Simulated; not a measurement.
# SnS2 (Berndtite-2T) (P-3m1): notebook

Runs on SnS2 (Berndtite-2T). Level: PBE. Tasks: single point, equation of state.

Program: an electronic-structure code. These are calculated values, not measurements. Logs are shortened: lines on timing, memory, paths and dates and some standing lists are left out, and cuts for length are marked.

## 1. Starting point

The structure is trigonal, space group P-3m1 (No. 164). The conventional cell has a = 3.639 Å, b = 3.639 Å, c = 5.868 Å, α = 90.00°, β = 90.00°, γ = 120.00°. Sn (site symmetry -3m) has 6 S at 2.56 Å as nearest neighbours. S (site symmetry 3m) has 3 Sn at 2.56 Å as nearest neighbours.

## 2. Single point, PBE, 21.09 Å³/atom (volume scaled by 0.94)

Input file input.yaml:

```yaml
crystal:
  lattice:
    - [3.5647138496, 0.0, 0.0]
    - [-1.7823569248, 3.087132751, 0.0]
    - [0.0, 0.0, 5.7482112859]
  atoms:
    - { symbol: Sn, position: [0.0, 0.0, 0.0] }
    - { symbol: S, position: [0.6666666667, 0.3333333333, 0.75] }
    - { symbol: S, position: [0.3333333333, 0.6666666667, 0.25] }
hamiltonian:
  xc: pbe
  pseudopotentials: { kind: nc }
kpoints:
  mp_grid: { grid: [8, 8, 5] }
scf:
  occupations: { method: fermi_dirac, width: 0.05 }
output:
  forces: true
  stress: true
  eigenvalues: true
```

Potentials or basis: NC with PseudoDojo standard (PBE files).

Launch:

```console
> dft run input.yaml --threads 2 --pin off --max-ram 5120MiB --backend cpu --events-out ev --progress --plain --runs-dir out
```

Standard output:

```text
Warning: RAYON_NUM_THREADS=2 ignored (pool sized by the plan → 2); use --threads N
Engine: dft, x86_64-unknown-linux-gnu
Pseudopotentials: kind: nc
Pseudopotential: Sn, nc, valence charge 14, recommended cutoff 979.609905 eV (normal), Sn.nc.paw
Pseudopotential: S, nc, valence charge 6, recommended cutoff 770 eV (normal), S.nc.paw (PseudoDojo's, or run here from an input of PseudoDojo's: the run reads no file of this project's for it)
Functional definition: PBE
  parameter kappa = 0.804
  parameter beta = 0.06672455060314922
  exchange = pbe_x(kappa = kappa, mu = beta*pi^2/3)
  correlation = pbe_c(beta = beta)
Crystal: 3 atoms, lattice volume = 63.258 Å³
Basis set: ecut = 979.609905 eV, 4367 PW (Γ), exchange–correlation on 80×80×120 points (8 copies of the dense FFT grid, shifted against one another)
Bands: 17, of which v1, the nominal top of the filled ones, is band 13 counted from 1 (12 counted from 0)
Symmetry: 12 space group operations
Space group: P-3m1 (ITA 164), of the structure as read, at distance tolerance 4.0e-5 Å
k-points: 40 of 320
Non-local potential: Sn, projectors of the file, l = 0: 3, l = 1: 3, l = 2: 2, l = 3: 2
Non-local potential: S, projectors of the file, l = 0: 2, l = 1: 2, l = 2: 2
Initial density: superposition of atomic densities (chi_scale 0.1, normalization cell, long waves kept (reshape's long-wave potential 0.07 eV rms))
Initial wavefunctions: pseudopotential atomic-orbital guess
Functional: x = pbe(κ = 0.804, μ = 0.2195149727645171), c = pbe(β = 0.06672455060314922)
SCF iter   1: F=—  HF=-2807.936290 eV  |F-HF|=—  |Δ(HF+E_count)|=         —  Δρ=3.69e-2  dr2=1.00e0  ethr=3.10e-3  ⟨swp⟩=15.6  Hψ=7423  notcnv=0
preconditioner: auto → Resta (q_TF=auto, 2.353 Å⁻¹)  ε∞=3.1  [insulator: Δε(μ)=1.720 eV  Ē_g=16.601 eV  σ=0.050 eV  W_gap=1.00  n_scr=22 (ndim 8)  ℏωp=23.8 eV  f_vac=0.002  D(μ)=0.00/eV (n_scr^D=0)  ε∞_Penn≈3.1]
SCF iter   2: F=—  HF=-2807.702973 eV  |F-HF|=—  |Δ(HF+E_count)|=   2.33e-1  Δρ=1.89e-2  dr2=2.16e-1  ethr=3.10e-3  ⟨swp⟩=4.3  Hψ=1497  notcnv=0
SCF iter   3: F=—  HF=-2807.677454 eV  |F-HF|=—  |Δ(HF+E_count)|=   2.55e-2  Δρ=4.08e-3  dr2=7.05e-3  ethr=8.32e-4  ⟨swp⟩=5.1  Hψ=1836  notcnv=0
SCF iter   4: F=—  HF=-2807.680851 eV  |F-HF|=—  |Δ(HF+E_count)|=   3.40e-3  Δρ=1.50e-3  dr2=1.81e-3  ethr=2.71e-5  ⟨swp⟩=3.8  Hψ=1795  notcnv=0
SCF iter   5: F=—  HF=-2807.680573 eV  |F-HF|=—  |Δ(HF+E_count)|=   2.78e-4  Δρ=3.86e-4  dr2=1.72e-4  ethr=6.95e-6  ⟨swp⟩=3.9  Hψ=1641  notcnv=0
SCF iter   6: F=—  HF=-2807.680591 eV  |F-HF|=—  |Δ(HF+E_count)|=   1.79e-5  Δρ=1.74e-4  dr2=2.45e-5  ethr=6.60e-7  ⟨swp⟩=3.9  Hψ=1533  notcnv=0
SCF iter   7: F=—  HF=-2807.680631 eV  |F-HF|=—  |Δ(HF+E_count)|=   4.00e-5  Δρ=1.81e-5  dr2=3.80e-7  ethr=9.41e-8  ⟨swp⟩=3.8  Hψ=1402  notcnv=0
SCF iter   8: F=-2807.680632 eV  HF=-2807.680632 eV  |F-HF|=2.79e-8  |Δ(HF+E_count)|=   6.26e-7  Δρ=1.16e-5  dr2=7.64e-8  ethr=3.85e-10  ⟨swp⟩=15.2  Hψ=5854  notcnv=0
SCF 1 converged in 8 iterations: F = -2807.680632 eV  dr2 = 7.64e-8
SCF converged after 8 iterations
Free energy (F): -2807.680632 eV
Harris-Foulkes:  -2807.680632 eV  (|F-HF|=2.79e-8)
Internal energy: -2807.680632 eV  (E = F + TS)
E sigma→0 (E₀):  -2807.680632 eV
Entropy (-TS):   -0.000000 eV (-0.000 meV/atom)
Fermi energy:    8.406653 eV
--- Per-component energies (eV) ---
  E_band       = -95.235765
  E_kinetic    = 1577.893996
  E_local      = -1631.205515  (includes V_loc(G=0)·N_el)
  E_nonlocal   = -1063.656220
  E_hartree    = 773.889604
  E_xc         = -831.608838
  E_vxc        = -526.036434  (∫ρ·V_xc dr)
  E_ewald      = -1632.993659
  E_smearing   = -0.000000  (= −TS)
  E_closure    = 0.000000  (closes the sum)
  Σ components = -2807.680632   (vs F -2807.680632, Δ=0.00e0)
--- Forces (eV/Å), atoms counted from 1 ---
  atom   1  Sn     0.00000000     0.00000000     0.00000000
  atom   2  S      0.00000000    -0.00000000    -0.92697687
  atom   3  S      0.00000000     0.00000000     0.92697687
  max |Σ_I F_I| component: 1.48e-16 eV/Å
--- Stress (GPa, compression-positive) ---
       11.081711      -0.000000      -0.000000
       -0.000000      11.081711       0.000000
       -0.000000       0.000000      10.094328
  P = ⅓ Tr σ = 10.7526 GPa (107.526 kbar)
--- Band table (eV; the first three rows and the last of 40) ---
  k-point 0: bands = ["-13.4421", "-13.4421", "-13.3850", "-13.3487", "-13.3487", "-6.7764", "-4.4346", "1.7428", "6.8829", "6.8829", "7.1977", "7.1977", "7.6076", "9.9991", "11.3103", "13.1769", "13.1769"]
  k-point 1: bands = ["-13.4421", "-13.4421", "-13.3849", "-13.3487", "-13.3487", "-6.7183", "-4.5811", "2.1125", "6.8402", "6.8426", "6.8426", "7.2581", "7.2581", "10.5075", "11.3559", "13.0704", "13.0704"]
  k-point 2: bands = ["-13.4421", "-13.4421", "-13.3847", "-13.3487", "-13.3487", "-6.6099", "-4.8217", "2.8969", "5.6670", "6.7952", "6.7952", "7.3387", "7.3387", "11.0629", "11.4322", "12.9090", "12.9090"]
  k-point 39: bands = ["-13.4997", "-13.4474", "-13.3686", "-13.3357", "-13.3142", "-4.1199", "-3.8121", "0.2202", "2.9668", "3.3458", "4.1429", "6.9201", "7.1989", "10.7236", "13.1406", "13.3618", "14.8576"]
```

It took 5 s on 2 threads of Intel Xeon at 2.60GHz (Ice Lake), shared host; peak memory 0.49 GiB.

What came out:

```
Free energy            : -2807.6806 eV
Pressure               : 10.8 GPa
Largest force          : 0.927 eV/Å
Band gap on the k mesh : 1.60 eV, indirect (least direct gap 2.10 eV)
```

Caveat: odd divisions of the mesh miss points on the zone boundary, where band edges often lie, so the gap on the mesh can be too wide; spin-orbit coupling is left out, which moves the levels of the heavy elements; this functional lacks dispersion, which binds the layers, so the pressure and a relaxed spacing across them are unreliable.

## 3. Single point, PBE, 21.53 Å³/atom (volume scaled by 0.96)

Changes to input.yaml since step 2:

```diff
@@ -2,5 +2,5 @@
   lattice:
-    - [3.5647138496, 0.0, 0.0]
-    - [-1.7823569248, 3.087132751, 0.0]
-    - [0.0, 0.0, 5.7482112859]
+    - [3.5898182954, 0.0, 0.0]
+    - [-1.7949091477, 3.1088738388, 0.0]
+    - [0.0, 0.0, 5.7886929809]
   atoms:
```

Potentials or basis: NC with PseudoDojo standard (PBE files).

Launch:

```console
> dft run input.yaml --threads 2 --pin off --max-ram 5120MiB --backend cpu --events-out ev --progress --plain --runs-dir out
```

It took 4.6 s on 2 threads of Intel Xeon at 2.60GHz (Ice Lake), shared host; peak memory 0.49 GiB.

The run converged. Its results:

```yaml
Free_energy: -2807.7607 eV
Pressure: 8.3 GPa
Largest_force: 0.681 eV/Å
Band_gap_on_the_k_mesh: 1.56 eV, indirect (least direct gap 2.05 eV)
```

Caveat: odd divisions of the mesh miss points on the zone boundary, where band edges often lie, so the gap on the mesh can be too wide; spin-orbit coupling is left out, which moves the levels of the heavy elements; this functional lacks dispersion, which binds the layers, so the pressure and a relaxed spacing across them are unreliable.

## 4. Single point, PBE, 21.98 Å³/atom (volume scaled by 0.98)

Changes to input.yaml since step 3:

```diff
@@ -2,5 +2,5 @@
   lattice:
-    - [3.5898182954, 0.0, 0.0]
-    - [-1.7949091477, 3.1088738388, 0.0]
-    - [0.0, 0.0, 5.7886929809]
+    - [3.6145764453, 0.0, 0.0]
+    - [-1.8072882227, 3.1303150256, 0.0]
+    - [0.0, 0.0, 5.828616263]
   atoms:
```

Launch:

```console
> dft run input.yaml --threads 2 --pin off --max-ram 5120MiB --backend cpu --events-out ev --progress --plain --runs-dir out
```

Run time: 5.8 s. Hardware: 2 threads of Intel Xeon at 2.60GHz (Ice Lake), shared host; peak memory 0.5 GiB.

The run converged. Its results:

```
Free energy            : -2807.8216 eV
Pressure               : 6.2 GPa
Largest force          : 0.454 eV/Å
Band gap on the k mesh : 1.51 eV, indirect (least direct gap 2.00 eV)
```

Caveat: odd divisions of the mesh miss points on the zone boundary, where band edges often lie, so the gap on the mesh can be too wide; spin-orbit coupling is left out, which moves the levels of the heavy elements; this functional lacks dispersion, which binds the layers, so the pressure and a relaxed spacing across them are unreliable.

## 5. Single point, PBE, 22.43 Å³/atom

Changes to input.yaml since step 4:

```diff
@@ -2,5 +2,5 @@
   lattice:
-    - [3.6145764453, 0.0, 0.0]
-    - [-1.8072882227, 3.1303150256, 0.0]
-    - [0.0, 0.0, 5.828616263]
+    - [3.639, 0.0, 0.0]
+    - [-1.8195, 3.1514664444, 0.0]
+    - [0.0, 0.0, 5.868]
   atoms:
```

Launch:

```console
> dft run input.yaml --threads 2 --pin off --max-ram 5120MiB --backend cpu --events-out ev --progress --plain --runs-dir out
```

Wall time 5.2 s (2 threads of Intel Xeon at 2.60GHz (Ice Lake), shared host); peak memory 0.51 GiB.

Results (log left out):

```yaml
Free_energy: -2807.8653 eV
Pressure: 4.3 GPa
Largest_force: 0.246 eV/Å
Band_gap_on_the_k_mesh: 1.46 eV, indirect (least direct gap 1.95 eV)
```

Caveat: odd divisions of the mesh miss points on the zone boundary, where band edges often lie, so the gap on the mesh can be too wide; spin-orbit coupling is left out, which moves the levels of the heavy elements; this functional lacks dispersion, which binds the layers, so the pressure and a relaxed spacing across them are unreliable.

## 6. Single point, PBE, 22.88 Å³/atom (volume scaled by 1.02)

Changes to input.yaml since step 5:

```diff
@@ -2,5 +2,5 @@
   lattice:
-    - [3.639, 0.0, 0.0]
-    - [-1.8195, 3.1514664444, 0.0]
-    - [0.0, 0.0, 5.868]
+    - [3.6631000401, 0.0, 0.0]
+    - [-1.83155002, 3.1723376913, 0.0]
+    - [0.0, 0.0, 5.9068620597]
   atoms:
```

Potentials or basis: NC with PseudoDojo standard (PBE files).

Launch:

```console
> dft run input.yaml --threads 2 --pin off --max-ram 5120MiB --backend cpu --events-out ev --progress --plain --runs-dir out
```

Wall time 4.4 s (2 threads of Intel Xeon at 2.60GHz (Ice Lake), shared host); peak memory 0.5 GiB.

The run converged. Its results:

```
Free energy            : -2807.8937 eV
Pressure               : 2.5 GPa
Largest force          : 0.055 eV/Å
Band gap on the k mesh : 1.42 eV, indirect (least direct gap 1.86 eV)
```

Caveat: odd divisions of the mesh miss points on the zone boundary, where band edges often lie, so the gap on the mesh can be too wide; spin-orbit coupling is left out, which moves the levels of the heavy elements; this functional lacks dispersion, which binds the layers, so the pressure and a relaxed spacing across them are unreliable.

## 7. Single point, PBE, 23.33 Å³/atom (volume scaled by 1.04)

Changes to input.yaml since step 6:

```diff
@@ -2,5 +2,5 @@
   lattice:
-    - [3.6631000401, 0.0, 0.0]
-    - [-1.83155002, 3.1723376913, 0.0]
-    - [0.0, 0.0, 5.9068620597]
+    - [3.6868870705, 0.0, 0.0]
+    - [-1.8434435353, 3.192937864, 0.0]
+    - [0.0, 0.0, 5.9452193816]
   atoms:
```

Launch:

```console
> dft run input.yaml --threads 2 --pin off --max-ram 5120MiB --backend cpu --events-out ev --progress --plain --runs-dir out
```

Wall time 4.6 s (2 threads of Intel Xeon at 2.60GHz (Ice Lake), shared host); peak memory 0.52 GiB.

The run converged. Its results:

```
Free energy            : -2807.9083 eV
Pressure               : 1.0 GPa
Largest force          : 0.121 eV/Å
Band gap on the k mesh : 1.38 eV, indirect (least direct gap 1.74 eV)
```

Caveat: odd divisions of the mesh miss points on the zone boundary, where band edges often lie, so the gap on the mesh can be too wide; spin-orbit coupling is left out, which moves the levels of the heavy elements; this functional lacks dispersion, which binds the layers, so the pressure and a relaxed spacing across them are unreliable.

## 8. Single point, PBE, 23.78 Å³/atom (volume scaled by 1.06)

Changes to input.yaml since step 7:

```diff
@@ -2,5 +2,5 @@
   lattice:
-    - [3.6868870705, 0.0, 0.0]
-    - [-1.8434435353, 3.192937864, 0.0]
-    - [0.0, 0.0, 5.9452193816]
+    - [3.7103710608, 0.0, 0.0]
+    - [-1.8551855304, 3.2132755961, 0.0]
+    - [0.0, 0.0, 5.983088042]
   atoms:
@@ -20 +20,5 @@
   eigenvalues: true
+  write_density: true
+  write_potential: true
+  elf: true
+  volumetric_format: npy
```

Launch:

```console
> dft run input.yaml --threads 2 --pin off --max-ram 5120MiB --backend cpu --events-out ev --progress --plain --runs-dir out
```

It took 6.3 s on 2 threads of Intel Xeon at 2.60GHz (Ice Lake), shared host; peak memory 0.52 GiB.

The run converged. Its results:

```yaml
Free_energy: -2807.9106 eV
Pressure: -0.4 GPa
Largest_force: 0.284 eV/Å
Band_gap_on_the_k_mesh: 1.33 eV, indirect (least direct gap 1.64 eV)
```

Caveat: odd divisions of the mesh miss points on the zone boundary, where band edges often lie, so the gap on the mesh can be too wide; spin-orbit coupling is left out, which moves the levels of the heavy elements; this functional lacks dispersion, which binds the layers, so the pressure and a relaxed spacing across them are unreliable.

## 9. Equation of state, PBE

Potentials or basis: NC with PseudoDojo standard.

No new run: the results of the series are fitted here.

Results:

```yaml
Equilibrium_volume: 23.64 Å³/atom
Bulk_modulus_at_fixed_shape_and_positions: 72 GPa
Pressure_derivative_of_the_bulk_modulus: 4.7
```

Energy against volume, from the lowest point:
| volume (Å³/atom) | energy (meV/atom) |
| --- | --- |
| 21.086 | 76.65 |
| 21.535 | 49.97 |
| 21.983 | 29.67 |
| 22.432 | 15.09 |
| 22.880 | 5.63 |
| 23.329 | 0.76 |
| 23.778 | 0.00 |

Caveat: the cell was scaled at fixed shape and fractional positions, which overstates the stiffness of a crystal with free parameters, most of all of layers and chains; this functional lacks dispersion, which binds the layers, so the pressure and a relaxed spacing across them are unreliable.
